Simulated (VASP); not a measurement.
SnSeS:

```
Sn Se S
1.0
     3.76020    0.00000    0.00000
    -1.88010    3.25643    0.00000
     0.00000    0.00000    6.36403
Sn Se S
1 1 1
Direct
  0.33333 0.66667 0.00765
  0.00000 0.00000 0.75771
  0.66667 0.33333 0.23464
```

The cell comes from a database or a generator and needn't be the stable form of this composition.

Base run:

| Property | Result |
| --- | --- |
| Program | VASP 6.6.1 |
| Functional | r2SCAN |
| Potentials or basis | VASP PAW PBE potentials, release 64 (Sn_d, Se, S) |
| Cutoff | 520 eV |
| k mesh | 8 × 8 × 4 |
| Occupations | gaussian, width 0.02 eV |
| Spin | no spin polarisation |

Its results: band gap on the k mesh 1.29 eV, indirect (least direct gap 1.75 eV).

**Question.** The run is repeated on the same cell with these changes: functional from r2SCAN to PBEsol. What comes out?

**Answer.** Band gap on the k mesh 0.92 eV, indirect (least direct gap 1.32 eV).

r2SCAN gives the wider gap, since meta-GGAs in the generalised Kohn-Sham scheme recover part of the derivative discontinuity.

Caveats: spin-orbit coupling is left out, which moves the levels of the heavy elements.

Wall-clock times with 3 atoms in the input: PBEsol band structure, 41 s; r2SCAN band structure, 2.6 min. They ran on one MPI rank of Intel Xeon 6975P-C (Granite Rapids). Launch command: `mpirun -np 1 vasp_std > vasp.out`. This isn't a like-for-like benchmark. The hosts were shared with other jobs.
